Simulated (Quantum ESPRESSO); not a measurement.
# Cu3N (Pm-3m) in Quantum ESPRESSO: reference runs

Aim: a first look at Cu3N with PBE, on the cell as given and on a disturbed one.

Program: Quantum ESPRESSO 7.5. These are calculated values, not measurements. Logs are shortened: lines on timing, memory, paths and dates and some standing lists are left out, and cuts for length are marked.

### 1 Starting point

The structure is cubic, space group Pm-3m (No. 221). The conventional cell has a = 3.807 Å, b = 3.807 Å, c = 3.807 Å, α = 90.00°, β = 90.00°, γ = 90.00°. Cu (site symmetry 4/mmm) is surrounded by 2 N at 1.90 Å. N (site symmetry m-3m) is surrounded by 6 Cu at 1.90 Å.

### 2 Single point, PBE

Contents of pw.in:

```
&CONTROL
  calculation = 'scf'
  prefix = 'pwscf'
  outdir = './tmp'
  pseudo_dir = './pseudo'
  tprnfor = .true.
  tstress = .true.
  disk_io = 'nowf'
/
&SYSTEM
  ibrav = 0
  nat = 4
  ntyp = 2
  ecutwfc = 60
  ecutrho = 480
  nbnd = 27
  occupations = 'smearing'
  smearing = 'fd'
  degauss = 0.00367493
/
&ELECTRONS
  conv_thr = 8d-10
  electron_maxstep = 120
  mixing_beta = 0.5
/
ATOMIC_SPECIES
Cu    63.5460 Cu.paw.z_11.ld1.psl.v1.0.0-low.upf
N     14.0070 N.pbe-n-radius_5.UPF
CELL_PARAMETERS angstrom
   3.8070000000    0.0000000000    0.0000000000
   0.0000000000    3.8070000000    0.0000000000
   0.0000000000    0.0000000000    3.8070000000
ATOMIC_POSITIONS crystal
Cu     0.0000000000    0.0000000000    0.5000000000
Cu     0.0000000000    0.5000000000    0.0000000000
Cu     0.5000000000    0.0000000000    0.0000000000
N      0.0000000000    0.0000000000    0.0000000000
K_POINTS automatic
7 7 7 0 0 0
```

Potentials or basis: SSSP 1.3 efficiency PBE.

Run with:

```
OMP_NUM_THREADS=1 pw.x -in pw.in > pw.out
```

pw.out:

```text
This program is part of the open-source Quantum ESPRESSO suite
     for quantum simulation of materials; please cite
         "P. Giannozzi et al., J. Phys.:Condens. Matter 21 395502 (2009);
         "P. Giannozzi et al., J. Phys.:Condens. Matter 29 465901 (2017);
         "P. Giannozzi et al., J. Chem. Phys. 152 154105 (2020);
     in publications or presentations arising from this work. More details at

     file Cu.paw.z_11.ld1.psl.v1.0.0-low.upf: wavefunction(s)  4S 3D renormalized
     Message from routine setup:
     using ibrav=0 with symmetry is DISCOURAGED, use correct ibrav instead

     G-vector sticks info
     --------------------
     sticks:   dense  smooth     PW     G-vecs:    dense   smooth      PW
     Sum        1993     989    293                66299    23439    3743

     Using Slab Decomposition

     bravais-lattice index     =            0
     lattice parameter (alat)  =       7.1942  a.u.
     unit-cell volume          =     372.3447 (a.u.)^3
     number of atoms/cell      =            4
     number of atomic types    =            2
     number of electrons       =        38.00
     number of Kohn-Sham states=           27
     kinetic-energy cutoff     =      60.0000  Ry
     charge density cutoff     =     480.0000  Ry
     scf convergence threshold =      8.0E-10
     mixing beta               =       0.5000
     number of iterations used =            8  plain     mixing
     Exchange-correlation= PBE
                           (   1   4   3   4   0   0   0)

     celldm(1)=   7.194187  celldm(2)=   0.000000  celldm(3)=   0.000000
     celldm(4)=   0.000000  celldm(5)=   0.000000  celldm(6)=   0.000000

     crystal axes: (cart. coord. in units of alat)
               a(1) = (   1.000000   0.000000   0.000000 )
               a(2) = (   0.000000   1.000000   0.000000 )
               a(3) = (   0.000000   0.000000   1.000000 )

     reciprocal axes: (cart. coord. in units 2 pi/alat)
               b(1) = (  1.000000  0.000000  0.000000 )
               b(2) = (  0.000000  1.000000  0.000000 )
               b(3) = (  0.000000  0.000000  1.000000 )

     PseudoPot. # 1 for Cu read from file:
     Cu.paw.z_11.ld1.psl.v1.0.0-low.upf
     Pseudo is Projector augmented-wave + core cor, Zval = 11.0
     Generated using &quot;atomic&quot; code by A. Dal Corso  v.6.3MaX
     Shape of augmentation charge: PSQ
     Using radial grid of 1199 points,  6 beta functions with:
                l(1) =   0
                l(2) =   0
                l(3) =   1
                l(4) =   1
                l(5) =   2
                l(6) =   2
     Q(r) pseudized with 0 coefficients

     PseudoPot. # 2 for N  read from file:
     N.pbe-n-radius_5.UPF
     Pseudo is Ultrasoft + core correction, Zval =  5.0
     Generated using "atomic" code by A. Dal Corso  v.5.1
     Using radial grid of 1085 points,  4 beta functions with:
                l(1) =   0
                l(2) =   0
                l(3) =   1
                l(4) =   1
     Q(r) pseudized with 0 coefficients

     atomic species   valence    mass     pseudopotential
     Cu               11.00    63.54600     Cu( 1.00)
     N                 5.00    14.00700     N ( 1.00)

     48 Sym. Ops., with inversion, found

   Cartesian axes

     site n.     atom                  positions (alat units)
         1        Cu     tau(   1) = (   0.0000000   0.0000000   0.5000000  )
         2        Cu     tau(   2) = (   0.0000000   0.5000000   0.0000000  )
         3        Cu     tau(   3) = (   0.5000000   0.0000000   0.0000000  )
         4        N      tau(   4) = (   0.0000000   0.0000000   0.0000000  )

     number of k points=    20  Fermi-Dirac smearing, width (Ry)=  0.0037
                       cart. coord. in units 2pi/alat
        k(    1) = (   0.0000000   0.0000000   0.0000000), wk =   0.0058309
        k(    2) = (   0.0000000   0.0000000   0.1428571), wk =   0.0349854
        k(    3) = (   0.0000000   0.0000000   0.2857143), wk =   0.0349854
        k(    4) = (   0.0000000   0.0000000   0.4285714), wk =   0.0349854
        k(    5) = (   0.0000000   0.1428571   0.1428571), wk =   0.0699708
        k(    6) = (   0.0000000   0.1428571   0.2857143), wk =   0.1399417
[... 12 lines left out ...]
        k(   19) = (   0.2857143   0.4285714   0.4285714), wk =   0.1399417
        k(   20) = (   0.4285714   0.4285714   0.4285714), wk =   0.0466472

     Dense  grid:    66299 G-vectors     FFT dimensions: (  54,  54,  54)

     Smooth grid:    23439 G-vectors     FFT dimensions: (  36,  36,  36)

     Initial potential from superposition of free atoms

     starting charge      37.9993, renormalised to      38.0000
     Starting wfcs are   31 randomized atomic wfcs

     Self-consistent Calculation

     iteration #  1     ecut=    60.00 Ry     beta= 0.50
     Davidson diagonalization with overlap
     ethr =  1.00E-02,  avg # of iterations =  4.4

     total energy              =    -659.15842146 Ry
     estimated scf accuracy    <       0.55427243 Ry

     iteration #  2     ecut=    60.00 Ry     beta= 0.50
     Davidson diagonalization with overlap
     ethr =  1.46E-03,  avg # of iterations =  2.2

     total energy              =    -659.31221330 Ry
     estimated scf accuracy    <       0.46167212 Ry

     iteration #  3     ecut=    60.00 Ry     beta= 0.50
     Davidson diagonalization with overlap
     ethr =  1.21E-03,  avg # of iterations =  1.5

     total energy              =    -659.39205759 Ry
     estimated scf accuracy    <       0.01658084 Ry

     iteration #  4     ecut=    60.00 Ry     beta= 0.50
     Davidson diagonalization with overlap
     ethr =  4.36E-05,  avg # of iterations =  4.1

     total energy              =    -659.39565274 Ry
     estimated scf accuracy    <       0.00197849 Ry

     iteration #  5     ecut=    60.00 Ry     beta= 0.50
     Davidson diagonalization with overlap
     ethr =  5.21E-06,  avg # of iterations =  3.9

     total energy              =    -659.39587975 Ry
     estimated scf accuracy    <       0.00016239 Ry

     iteration #  6     ecut=    60.00 Ry     beta= 0.50
     Davidson diagonalization with overlap
     ethr =  4.27E-07,  avg # of iterations =  2.0

     total energy              =    -659.39587998 Ry
     estimated scf accuracy    <       0.00002139 Ry

     iteration #  7     ecut=    60.00 Ry     beta= 0.50
     Davidson diagonalization with overlap
     ethr =  5.63E-08,  avg # of iterations =  2.3

     total energy              =    -659.39588363 Ry
     estimated scf accuracy    <       0.00000098 Ry

     iteration #  8     ecut=    60.00 Ry     beta= 0.50
     Davidson diagonalization with overlap
     ethr =  2.58E-09,  avg # of iterations =  3.4

     total energy              =    -659.39588393 Ry
     estimated scf accuracy    <       0.00000006 Ry

     iteration #  9     ecut=    60.00 Ry     beta= 0.50
     Davidson diagonalization with overlap
     ethr =  1.48E-10,  avg # of iterations =  3.2

     total energy              =    -659.39588394 Ry
     estimated scf accuracy    <          9.5E-09 Ry

     iteration # 10     ecut=    60.00 Ry     beta= 0.50
     Davidson diagonalization with overlap
     ethr =  2.50E-11,  avg # of iterations =  2.2

     End of self-consistent calculation

          k = 0.0000 0.0000 0.0000 (  2945 PWs)   bands (ev):

    -8.2958   3.3406   3.7928   3.7928   3.7928   4.7474   4.7474   4.7474
     5.1677   5.1677   6.0915   6.0915   6.2905   6.2905   6.2905   6.8189
     6.8189   6.8189   6.8665   9.6581  13.9160  13.9160  15.2360  15.2360
    15.2360  20.8864  20.8865

          k = 0.0000 0.0000 0.1429 (  2918 PWs)   bands (ev):

    -8.2224   2.9288   3.5897   3.5897   3.6737   4.7685   4.9468   4.9468
     5.1794   5.2538   6.0932   6.2687   6.2924   6.2924   6.3405   6.8157
     6.8190   6.8757   6.8757   9.8799  13.0674  14.0401  15.3319  15.3319
    16.2512  19.7755  20.0471

          k = 0.0000 0.0000 0.2857 (  2906 PWs)   bands (ev):

    -8.0476   1.8699   3.2850   3.2850   4.0534   4.8182   5.1731   5.2184
     5.2184   5.4793   6.0950   6.2173   6.2965   6.2965   6.4015   6.6730
     6.8192   7.0365   7.0365  10.2093  12.2247  14.4331  15.5695  15.5695
    17.9604  17.9632  18.8015

          k = 0.0000 0.0000 0.4286 (  2906 PWs)   bands (ev):

    -7.8962   1.1701   3.1033   3.1033   4.5884   4.8610   5.0809   5.3513
     5.3513   5.7289   6.0856   6.1516   6.1731   6.2988   6.2988   6.5022
     6.8194   7.1981   7.1981  10.2291  11.9864  15.1208  15.8005  15.8005
    16.4473  18.0025  18.0025

          k = 0.0000 0.1429 0.1429 (  2925 PWs)   bands (ev):

    -8.1487   2.8191   2.9497   3.4264   3.8545   4.8650   5.0352   5.0513
     5.2261   5.2991   6.1925   6.2101   6.2642   6.3273   6.3389   6.7501
     6.7604   7.0027   7.0669  10.1166  13.1637  13.2289  15.4328  15.5273
    17.2105  18.2753  19.5075

          k = 0.0000 0.1429 0.2857 (  2924 PWs)   bands (ev):

    -7.9734   1.8356   2.7316   3.1569   4.2148   4.9519   5.2375   5.2506
     5.2709   5.5040   6.1090   6.1288   6.2241   6.3565   6.4094   6.6348
     6.6978   7.2088   7.2685  10.5172  12.1743  13.5203  15.6855  15.9077
    16.9913  18.5074  18.7952

          k = 0.0000 0.1429 0.4286 (  2916 PWs)   bands (ev):

    -7.8213   1.1487   2.6132   2.9890   4.7204   5.0057   5.1576   5.3768
     5.4105   5.7420   5.9815   6.0691   6.1534   6.3741   6.3742   6.4893
     6.6732   7.3404   7.3809  10.6470  11.7341  13.9663  15.2578  15.9377
    17.5101  17.7911  18.6344
[... 59 lines left out ...]
    -7.4098   1.0242   1.0291   2.2578   5.3360   5.4314   5.4660   5.6006
     5.6343   5.8528   5.8681   6.0179   6.0211   6.0852   6.4867   6.5214
     7.2046   7.6179   8.0906   9.4620  12.3631  12.7927  13.3496  16.3790
    16.6786  18.1705  21.2223

          k = 0.2857 0.2857 0.2857 (  2929 PWs)   bands (ev):

    -7.5408   1.6021   1.6021   1.6572   4.9827   5.3635   5.4037   5.4037
     5.7900   5.7900   5.9371   5.9371   6.0762   6.2511   6.4143   6.4143
     6.8042   7.8816   7.8816  11.2103  12.0376  12.0376  13.7512  15.9450
    15.9450  18.4674  21.7015

          k = 0.2857 0.2857 0.4286 (  2927 PWs)   bands (ev):

    -7.3839   1.0043   1.5226   1.5772   5.1996   5.3754   5.4561   5.5658
     5.7345   5.8226   5.9247   6.0006   6.0602   6.3504   6.4626   6.7269
     6.7496   7.6227   8.2755  10.9473  11.1582  11.9234  14.3224  15.6697
    16.2082  17.6097  22.0923

          k = 0.2857 0.4286 0.4286 (  2943 PWs)   bands (ev):

    -7.2247   0.9496   0.9575   1.4760   5.1581   5.5109   5.5347   5.6131
     5.6699   5.8127   5.8262   6.2319   6.2415   6.3803   6.4907   6.7114
     7.3127   7.8335   8.3731   9.7264  11.3115  11.3764  14.5241  16.0596
    16.5042  16.5928  21.2391

          k = 0.4286 0.4286 0.4286 (  2947 PWs)   bands (ev):

    -7.0626   0.8924   0.8924   0.9087   5.0546   5.5905   5.6174   5.6174
     5.6750   5.6750   5.7077   6.4455   6.4455   6.6382   6.6382   6.7833
     7.8134   8.3903   8.3903   9.9637   9.9637  10.1323  15.2054  15.9758
    16.4973  16.4973  20.1441

     the Fermi energy is     8.8970 ev

!    total energy              =    -659.39588394 Ry
     estimated scf accuracy    <          3.7E-10 Ry
     smearing contrib. (-TS)   =      -0.00000067 Ry
     internal energy E=F+TS    =    -659.39588327 Ry

     The total energy is F=E-TS. E is the sum of the following terms:
     one-electron contribution =    -164.74186462 Ry
     hartree contribution      =     130.37534491 Ry
     xc contribution           =    -139.30440889 Ry
     ewald contribution        =    -216.20784079 Ry
     one-center paw contrib.   =    -269.51711388 Ry

     convergence has been achieved in  10 iterations

     Forces acting on atoms (cartesian axes, Ry/au):

     atom    1 type  1   force =     0.00000000    0.00000000    0.00000000
     atom    2 type  1   force =     0.00000000    0.00000000    0.00000000
     atom    3 type  1   force =     0.00000000    0.00000000    0.00000000
     atom    4 type  2   force =     0.00000000    0.00000000    0.00000000

     Total force =     0.000000     Total SCF correction =     0.000000

     Computing stress (Cartesian axis) and pressure

          total   stress  (Ry/bohr**3)                   (kbar)     P=       17.92
   0.00012184   0.00000000   0.00000000           17.92        0.00        0.00
   0.00000000   0.00012184   0.00000000            0.00       17.92        0.00
   0.00000000   0.00000000   0.00012184            0.00        0.00       17.92

=------------------------------------------------------------------------------=
   JOB DONE.
=------------------------------------------------------------------------------=
```

Wall time 40 s (1 thread of Arm Neoverse V1, shared host); peak memory 0.29 GiB.

Results:

```yaml
Free_energy: -8971.5380 eV
Pressure: 1.8 GPa
Band_gap_on_the_k_mesh: 0.97 eV, indirect (least direct gap 1.35 eV)
```

Levels at points of the mesh, in eV from the valence-band top:
```tsv
k point	band 16	band 17	band 18	band 19	band 20	band 21	band 22	band 23
(0.00, 0.00, 0.00)	-1.57	-1.57	-1.57	-1.52	1.27	5.53	5.53	6.85
```

Caveat: an odd mesh through Γ misses points on the zone boundary, where band edges often lie.

### 3 Single point, PBE (atoms moved at random, drawn with an rms of 0.05 Å)

Changes to pw.in since step 2:

```diff
@@ -33,6 +33,6 @@
 ATOMIC_POSITIONS crystal
-Cu     0.0000000000    0.0000000000    0.5000000000
-Cu     0.0000000000    0.5000000000    0.0000000000
-Cu     0.5000000000    0.0000000000    0.0000000000
-N      0.0000000000    0.0000000000    0.0000000000
+Cu     0.0049240000    0.0025150000    0.4969530000
+Cu    -0.0065640000    0.4981230000    0.0003500000
+Cu     0.5002180000    0.0021830000   -0.0067080000
+N     -0.0033280000    0.0021790000    0.0124770000
 K_POINTS automatic
```

Potentials or basis: SSSP 1.3 efficiency PBE.

Run with:

```
OMP_NUM_THREADS=1 pw.x -in pw.in > pw.out
```

It took 4.2 min on 1 thread of Arm Neoverse V1, shared host; peak memory 0.46 GiB.

It converged, with:

| Item | Value |
| --- | --- |
| Free energy | -8971.5013 eV |
| Pressure | 2.1 GPa |
| Largest force | 1.129 eV/Å |
| Band gap on the k mesh | 0.96 eV, indirect (least direct gap 1.34 eV) |

Forces on the atoms (eV/Å):
```
Cu  -0.031 -0.030  1.050
Cu   0.046  0.327 -0.015
Cu  -0.249 -0.028  0.036
N    0.234 -0.269 -1.072
```

Stress tensor (GPa, compression positive):
```
 1.75  0.00  0.15
 0.00  1.82 -0.04
 0.15 -0.04  2.72
```

Levels at points of the mesh, in eV from the valence-band top:
```csv
k point,band 16,band 17,band 18,band 19,band 20,band 21,band 22,band 23
"(0.00, 0.00, 0.00)",-1.58,-1.58,-1.57,-1.53,1.25,5.48,5.52,6.85
```

Caveat: an odd mesh through Γ misses points on the zone boundary, where band edges often lie.
